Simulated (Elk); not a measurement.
**Core levels of Cd**

```
CELL_PARAMETERS angstrom
-1.78432 1.78432 1.78432
1.78432 -1.78432 1.78432
1.78432 1.78432 -1.78432
ATOMIC_POSITIONS crystal
Cd 0.00000 0.00000 0.00000
```

The cell is the one relaxed in the Materials Project (mp-2647135), not relaxed further here; entries there can be hypothetical.

All numbers below come from DFT, PBE, all-electron APW+lo, Dirac cores, scalar-relativistic bands in Elk 11.2.3 with local patches.

Numerical set-up: a Γ-centred 13×13×13 k mesh, Fermi–Dirac smearing of 0.0816 eV, R·Kmax = 8 on the mean sphere radius, lmax = 10, no spin polarisation; no run of a second program bears this one out, and levels, gaps and moments can depend on Elk's basis and start.

Levels are Kohn–Sham eigenvalues in eV below the Fermi level. Cores are solved by the Dirac equation on point nuclei, without Breit or QED terms; the bands are scalar-relativistic. These are initial-state values: measured binding energies are usually larger (except deep s levels of the heaviest atoms), while splittings and shifts carry over better.

Q: List the core levels of Cd.

A: 1s 26507.2, 2s 3932.0, 2p1/2 3660.2, 2p3/2 3467.7, 3s 730.60, 3p1/2 621.70, 3p3/2 587.33, 3d3/2 394.68, 3d5/2 387.70, 4s 102.98.

Q: What are the spin–orbit splittings of the core shells of Cd?

A: 2p 192.5 eV, 3p 34.4 eV, 3d 7.0 eV.

Shifts from these values (positive: deeper below the Fermi level) under changes of the run:

```
               change  Cd 1s (eV)  Cd 4s (eV)
    functional PBEsol           ?           ?
volume scaled by 0.94       +0.16       +0.18
volume scaled by 0.98       +0.05       +0.06
volume scaled by 1.01       -0.02       -0.03
volume scaled by 1.04       -0.10       -0.11
volume scaled by 0.96       +0.11       +0.12
volume scaled by 0.99       +0.03       +0.03
volume scaled by 1.02       -0.05       -0.05
volume scaled by 1.06       -0.14       -0.15
```

Q: Give the missing entry: row "functional PBEsol", column "Cd 1s (eV)".

A: -14.55.

Q: Give the missing entry: row "functional PBEsol", column "Cd 4s (eV)".

A: -0.19.

Time and hardware: 10 timed runs behind this needed 13 to 41 s of wall time each (median 19 s), on one thread of Arm Neoverse N1 or Arm Neoverse V1 (where recorded). Launch command of the longest: `OMP_NUM_THREADS=1 elk`. Some hosts were shared with other jobs, which can slow a run.
